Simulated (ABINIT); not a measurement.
# Cr (Im-3m) in ABINIT: settings compared

The runs below take Cr through equation of state, with LDA, PBEsol.

Program: ABINIT 10.8.3 (patched build). These are calculated values, not measurements. Logs are shortened: lines on timing, memory, paths and dates and some standing lists are left out, and cuts for length are marked. The log counts tension as positive stress, the text compression.

## (1) The structure

Symmetry: Im-3m, No. 229, cubic system. The conventional cell has a = 2.969 Å, b = 2.969 Å, c = 2.969 Å, α = 90.00°, β = 90.00°, γ = 90.00°. Cr (site symmetry m-3m) is surrounded by 8 Cr at 2.57 Å.

## (2) Equation of state, LDA, collinear spin, ferromagnetic start

File run.abi:

```
# Datasets: one volume each
ndtset 7
getwfk -1
scalecart1 3*0.9795861087
scalecart2 3*0.9864848297
scalecart3 3*0.9932883884
scalecart4 3*1.0000000000
scalecart5 3*1.0066227096
scalecart6 3*1.0131594038
scalecart7 3*1.0196128224

# Pseudopotentials
pp_dirpath "./"
pseudos "Cr.LDA_PW-JTH.xml"

# Structure
acell 3*1.0
rprim
    -2.8052033365     2.8052033365     2.8052033365
     2.8052033365    -2.8052033365     2.8052033365
     2.8052033365     2.8052033365    -2.8052033365
ntypat 1
znucl 24
natom 1
typat 1
xred
     0.0000000000     0.0000000000     0.0000000000

# Plane-wave basis
ecut 23.0
pawecutdg 45.0

# k points
kptopt 1
ngkpt 12 12 12
nshiftk 1
shiftk 0.0 0.0 0.0

# Exchange and correlation
ixc 7

# Bands and occupations
nband 12
occopt 3
tsmear 0.00183747

# Spin
nsppol 2
spinat
     0.0000000000     0.0000000000     3.0000000000

# SCF cycle
nstep 100
tolvrs 1.0e-9

# Output
iomode 3
prtwf 1
prtden 0
prteig 0
prtebands 0
```

Potentials or basis: JTH PAW LDA v2.0.

Run with:

```sh
$ abinit run.abi > log 2>&1
```

run.abo:

```text
.Version 10.8.3 of ABINIT
 DATASET    1 : space group Im -3 m (#229); Bravais cI (body-center cubic)
================================================================================
 Values of the parameters that define the memory need for DATASET  1.
     intxc =       0    ionmov =       0      iscf =      17    lmnmax =      18
     lnmax =       6     mgfft =      24  mpssoang =       3    mqgrid =    3001
     natom =       1  nloc_mem =       2    nspden =       2   nspinor =       1
    nsppol =       2      nsym =      48    n1xccc =       1    ntypat =       1
    occopt =       3   xclevel =       1
       mpw =         456          nfft =       13824          nkpt =          72
 PAW method is used; the additional fine FFT grid is defined by:
   mgfftf=        30    nfftf =     27000
================================================================================
================================================================================
[... 71 lines left out ...]
 DATASET    7 : space group Im -3 m (#229); Bravais cI (body-center cubic)
================================================================================
 Values of the parameters that define the memory need for DATASET  7.
     intxc =       0    ionmov =       0      iscf =      17    lmnmax =      18
     lnmax =       6     mgfft =      24  mpssoang =       3    mqgrid =    3001
     natom =       1  nloc_mem =       2    nspden =       2   nspinor =       1
    nsppol =       2      nsym =      48    n1xccc =       1    ntypat =       1
    occopt =       3   xclevel =       1
       mpw =         504          nfft =       13824          nkpt =          72
 PAW method is used; the additional fine FFT grid is defined by:
   mgfftf=        30    nfftf =     27000
================================================================================
================================================================================

--------------------------------------------------------------------------------
------------- Echo of variables that govern the present computation ------------
--------------------------------------------------------------------------------
 -outvars: echo values of preprocessed input variables --------
            acell      1.0000000000E+00  1.0000000000E+00  1.0000000000E+00 Bohr
              amu      5.19961000E+01
             ecut      2.30000000E+01 Hartree
           getwfk          -1
                       outvar_i_n : Printing only first  50 k-points.
              ixc           7
           jdtset        1    2    3    4    5    6    7
                       outvar_i_n : Printing only first  50 k-points.
         kptrlatt       12    0    0      0   12    0      0    0   12
          kptrlen1     5.71148234E+01
          kptrlen2     5.75170537E+01
          kptrlen3     5.79137356E+01
          kptrlen4     5.83050565E+01
          kptrlen5     5.86911939E+01
          kptrlen6     5.90723162E+01
          kptrlen7     5.94485832E+01
            natom           1
            nband          12
[... 141 lines left out ...]
            typat      1
           useylm           1
                       outvars : Printing only first  50 k-points.
            znucl       24.00000

================================================================================

 chkinp: Checking input parameters for consistency, jdtset=   1.

 chkinp: Checking input parameters for consistency, jdtset=   2.
[... 46 lines left out ...]
 getcut: wavevector=  0.0000  0.0000  0.0000  ngfft=  30  30  30
         ecut(hartree)=     45.000   => boxcut(ratio)=   2.08729

--- Pseudopotential description ------------------------------------------------
- pspini: atom type   1  psp file is ./Cr.LDA_PW-JTH.xml
 Pseudopotential format is: paw10
 basis_size (lnmax)=  6 (lmn_size= 18), orbitals=   0   0   1   1   2   2
 Spheres core radius: rc_sph= 2.10817612
 Shapefunction is SIN type: shapef(r)=[sin(pi*r/rshp)/(pi*r/rshp)]**2
 Radius for shape functions =  1.80035846
 Compensation charge density is not taken into account in XC energy/potential

   3.72665321E+02                                ecore*ucvol(ha*bohr**3)
--------------------------------------------------------------------------------

================================================================================

--- !BeginCycle
iteration_state: {dtset: 1, }
solver: {iscf: 17, nstep: 100, nline: 4, wfoptalg: 10, }
tolerances: {tolvrs: 1.00E-09, }
...
[... 1363 lines left out ...]
-Cartesian components of stress tensor (GPa)         [Pressure= -4.2081E+01 GPa]
- sigma(1 1)=  4.20808361E+01  sigma(3 2)=  0.00000000E+00
- sigma(2 2)=  4.20808361E+01  sigma(3 1)=  0.00000000E+00
- sigma(3 3)=  4.20808361E+01  sigma(2 1)=  0.00000000E+00

== END DATASET(S) ==============================================================
================================================================================

 -outvars: echo values of variables after computation  --------
            acell      1.0000000000E+00  1.0000000000E+00  1.0000000000E+00 Bohr
           etotal1    -8.7518270432E+01
           etotal2    -8.7516561074E+01
           etotal3    -8.7514663062E+01
           etotal4    -8.7512595518E+01
           etotal5    -8.7510384350E+01
           etotal6    -8.7508045677E+01
           etotal7    -8.7505594954E+01
            fcart1    -0.0000000000E+00 -0.0000000000E+00 -0.0000000000E+00
            fcart2    -0.0000000000E+00 -0.0000000000E+00 -0.0000000000E+00
            fcart3    -0.0000000000E+00 -0.0000000000E+00 -0.0000000000E+00
            fcart4    -0.0000000000E+00 -0.0000000000E+00 -0.0000000000E+00
            fcart5    -0.0000000000E+00 -0.0000000000E+00 -0.0000000000E+00
            fcart6    -0.0000000000E+00 -0.0000000000E+00 -0.0000000000E+00
            fcart7    -0.0000000000E+00 -0.0000000000E+00 -0.0000000000E+00
            rprim1    -2.7479382205E+00  2.7479382205E+00  2.7479382205E+00
                       2.7479382205E+00 -2.7479382205E+00  2.7479382205E+00
                       2.7479382205E+00  2.7479382205E+00 -2.7479382205E+00
[... 17 lines left out ...]
                       2.8602212913E+00  2.8602212913E+00 -2.8602212913E+00
           strten1     9.2697495689E-04  9.2697495689E-04  9.2697495689E-04
                       0.0000000000E+00  0.0000000000E+00  0.0000000000E+00
           strten2     1.0404932116E-03  1.0404932116E-03  1.0404932116E-03
                       0.0000000000E+00  0.0000000000E+00  0.0000000000E+00
           strten3     1.1408274291E-03  1.1408274291E-03  1.1408274291E-03
                       0.0000000000E+00  0.0000000000E+00  0.0000000000E+00
           strten4     1.2291363191E-03  1.2291363191E-03  1.2291363191E-03
                       0.0000000000E+00  0.0000000000E+00  0.0000000000E+00
           strten5     1.3054704504E-03  1.3054704504E-03  1.3054704504E-03
                       0.0000000000E+00  0.0000000000E+00  0.0000000000E+00
           strten6     1.3723415113E-03  1.3723415113E-03  1.3723415113E-03
                       0.0000000000E+00  0.0000000000E+00  0.0000000000E+00
           strten7     1.4302985487E-03  1.4302985487E-03  1.4302985487E-03
                       0.0000000000E+00  0.0000000000E+00  0.0000000000E+00
 Calculation completed.
```

Wall time 2.8 min (1 thread of Arm Neoverse V2, shared host); peak memory 0.12 GiB.

What came out:

```yaml
Equilibrium_volume: outside the volumes run
```

Energy against volume, from the lowest point:
```tsv
volume (Å³/atom)	energy (meV/atom)
12.299	0.00
12.561	46.51
12.823	98.16
13.084	154.42
13.346	214.59
13.608	278.23
13.870	344.92
```

## (3) Equation of state, PBEsol, collinear spin, ferromagnetic start

Edit run.abi of step 2 so:

```diff
@@ -13,3 +13,3 @@
 pp_dirpath "./"
-pseudos "Cr.LDA_PW-JTH.xml"
+pseudos "Cr.GGA_PBE-JTH.xml"
 
@@ -31,2 +31,3 @@
 pawecutdg 45.0
+pawxcdev 0
 
@@ -39,3 +40,3 @@
 # Exchange and correlation
-ixc 7
+ixc -116133
```

Potentials or basis: JTH PAW PBE v2.0.

Run with:

```sh
$ abinit run.abi > log 2>&1
```

It took 4.5 min on 1 thread of Arm Neoverse V2, shared host; peak memory 0.16 GiB.

The run converged. Its results:

```yaml
Equilibrium_volume: "11.10 Å³/atom (rough: see the caveat)"
Bulk_modulus: 275 GPa (rough)
```

Energy against volume, from the lowest point:
```csv
volume (Å³/atom),energy (meV/atom)
12.299,0.00
12.561,39.86
12.823,84.92
13.084,134.68
13.346,188.44
13.608,245.78
13.870,306.27
```

Caveat: pressures at fixed basis lie under the slope of the energies; the minimum lies near or beyond the end of the volumes run; the PAW data sets were made with another functional, which shifts forces and pressure a little.
